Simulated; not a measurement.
# From LuZn2 to HfZn₂

```yaml
crystal:
  lattice:
    - [0.00000, 3.83267, 3.83267]
    - [3.83267, 0.00000, 3.83267]
    - [3.83267, 3.83267, 0.00000]
  atoms:
    - { symbol: Lu, position: [0.00000, 0.00000, 0.00000] }
    - { symbol: Lu, position: [0.25000, 0.25000, 0.25000] }
    - { symbol: Zn, position: [0.62500, 0.62500, 0.62500] }
    - { symbol: Zn, position: [0.12500, 0.62500, 0.62500] }
    - { symbol: Zn, position: [0.62500, 0.62500, 0.12500] }
    - { symbol: Zn, position: [0.62500, 0.12500, 0.62500] }
```

All energies were calculated with an electronic-structure code (r2SCAN; 500 eV; 8×8×8 Γ-centred mesh; fermi-dirac occupations of width 0.100 eV). Spin: none. Single points at fixed atoms.

Now every Lu is replaced by Hf on the same fractional sites, and the cell goes from 18.77 to 16.23 Å³ an atom (a = 5.164 Å, b = 5.164 Å, c = 5.164 Å, α = 60.00°, β = 60.00°, γ = 60.00°; 6×6×6 Γ-centred mesh, methfessel-paxton occupations of width 0.011 eV).

**Question.** How do gap, charges, pressure and binding respond?

**Answer.** The runs give:

| quantity | LuZn2 | HfZn₂ |
| --- | --- | --- |
| pressure (GPa) | -3.9 | -0.9 |
| formation energy (eV/atom) | -0.359 | -0.257 |

Mean Bader charges in e: Lu +1.40 becomes Hf +1.12; Zn -0.70 → -0.56. Hf is about as electronegative as Lu (Pauling 1.30 against 1.27); its site ends 0.28 e more negative, though valence and size count here beside electronegativity; the Zn atoms balance it. Neither shows a clear gap on its mesh. At these unrelaxed cells the formation energy of LuZn2 is the lower, by 0.10 eV an atom.

Origins: LuZn2, a known structure type with other elements put in, at an estimated volume; HfZn2, a database entry at a slightly scaled volume. An invented cell need not be a known compound.

Caveats: atoms and cells are not relaxed; pressure is positive in compression; a dash marks a value that doesn't apply or isn't given.

Of two timed runs behind this (inputs of 6 atoms), the shorter took 48 s of wall time and the longer 51 s, on one thread (processor not recorded). The program was a development build.
